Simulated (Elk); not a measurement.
# Where the states of YIn3 lie

```
Y In
1.0
     4.62564    0.00000    0.00000
     0.00000    4.62564    0.00000
     0.00000    0.00000    4.62564
Y In
1 3
Direct
  0.00000 0.00000 0.00000
  0.00000 0.50000 0.50000
  0.50000 0.50000 0.00000
  0.50000 0.00000 0.50000
```

The conventional cell has a = 4.626 Å, b = 4.626 Å, c = 4.626 Å, α = 90.00°, β = 90.00°, γ = 90.00°. Around Y (atom 1) lie 12 In at 3.27 Å. In (atom 2) has 4 Y at 3.27 Å and 8 In at 3.27 Å as nearest neighbours.

The cell is the one relaxed in the Materials Project (mp-20131), not relaxed further here; entries there can be hypothetical.

No spin–orbit coupling, which matters for the heavy atoms here.

The calculation used DFT, PBE, all-electron APW+lo, Dirac cores, scalar-relativistic bands (Elk 11.2.3 with local patches).

Settings: a Γ-centred 6×6×6 k mesh, Fermi–Dirac smearing of 0.0816 eV, R·Kmax = 8 on the mean sphere radius, lmax = 10, no spin polarisation; no run of a second program bears this one out, and levels, gaps and moments can depend on Elk's basis and start.

States per eV and cell, averaged over 0.4 eV, from -5.9 to 3.9 eV, with energies (bin centres) from the Fermi level; empty bins are left out. The partial columns, the largest 3 alone, are parts inside the muffin-tin spheres by angular momentum, or the part between the spheres (interstitial), summed over atoms of an element.

```json
{"E (eV)": "-5.8", "total": "1.25", "interstitial": "0.60", "Y d": "0.01", "In p": "0.09"}
{"E (eV)": "-5.4", "total": "1.70", "interstitial": "0.78", "Y d": "0.03", "In p": "0.11"}
{"E (eV)": "-5.0", "total": "1.71", "interstitial": "0.77", "Y d": "0.04", "In p": "0.11"}
{"E (eV)": "-4.7", "total": "1.54", "interstitial": "0.69", "Y d": "0.05", "In p": "0.12"}
{"E (eV)": "-4.3", "total": "1.04", "interstitial": "0.47", "Y d": "0.04", "In p": "0.10"}
{"E (eV)": "-3.9", "total": "1.01", "interstitial": "0.45", "Y d": "0.05", "In p": "0.10"}
{"E (eV)": "-3.5", "total": "0.84", "interstitial": "0.38", "Y d": "0.04", "In p": "0.09"}
{"E (eV)": "-3.1", "total": "0.96", "interstitial": "0.49", "Y d": "0.05", "In p": "0.17"}
{"E (eV)": "-2.7", "total": "1.45", "interstitial": "0.81", "Y d": "0.07", "In p": "0.34"}
{"E (eV)": "-2.3", "total": "1.60", "interstitial": "0.89", "Y d": "0.10", "In p": "0.41"}
{"E (eV)": "-2.0", "total": "1.97", "interstitial": "1.11", "Y d": "0.16", "In p": "0.54"}
{"E (eV)": "-1.6", "total": "2.82", "interstitial": "1.57", "Y d": "0.31", "In p": "0.77"}
{"E (eV)": "-1.2", "total": "2.93", "interstitial": "1.58", "Y d": "0.44", "In p": "0.73"}
{"E (eV)": "-0.8", "total": "1.83", "interstitial": "0.96", "Y d": "0.31", "In p": "0.42"}
{"E (eV)": "-0.4", "total": "2.22", "interstitial": "1.09", "Y d": "0.34", "In p": "0.46"}
{"E (eV)": "0.0", "total": "1.51", "interstitial": "0.73", "Y d": "0.22", "In p": "0.31"}
{"E (eV)": "0.4", "total": "1.09", "interstitial": "0.53", "Y d": "0.15", "In p": "0.24"}
{"E (eV)": "0.7", "total": "2.32", "interstitial": "1.08", "Y d": "0.36", "In p": "0.50"}
{"E (eV)": "1.1", "total": "2.07", "interstitial": "0.95", "Y d": "0.44", "In p": "0.39"}
{"E (eV)": "1.5", "total": "2.43", "interstitial": "1.09", "Y d": "0.67", "In p": "0.36"}
{"E (eV)": "1.9", "total": "2.78", "interstitial": "1.18", "Y d": "0.91", "In p": "0.33"}
{"E (eV)": "2.3", "total": "3.78", "interstitial": "1.53", "Y d": "1.49", "In p": "0.36"}
{"E (eV)": "2.7", "total": "4.77", "interstitial": "1.83", "Y d": "1.90", "In p": "0.46"}
{"E (eV)": "3.1", "total": "4.09", "interstitial": "1.60", "Y d": "1.45", "In p": "0.41"}
{"E (eV)": "3.4", "total": "2.17", "interstitial": "0.82", "Y d": "0.75", "In p": "0.23"}
{"E (eV)": "3.8", "total": "3.49", "interstitial": "1.40", "Y d": "1.06", "In p": "0.40"}
```

(1) Which of the resolved shells contributes most within 0.3 eV of the Fermi level?

## Answers

(1) In p, with 21 % of all states there; Y d follows with 14 %.

Time and hardware: the Elk run behind this (4 atoms in its input) took 87 s of wall time on one thread (processor not recorded).
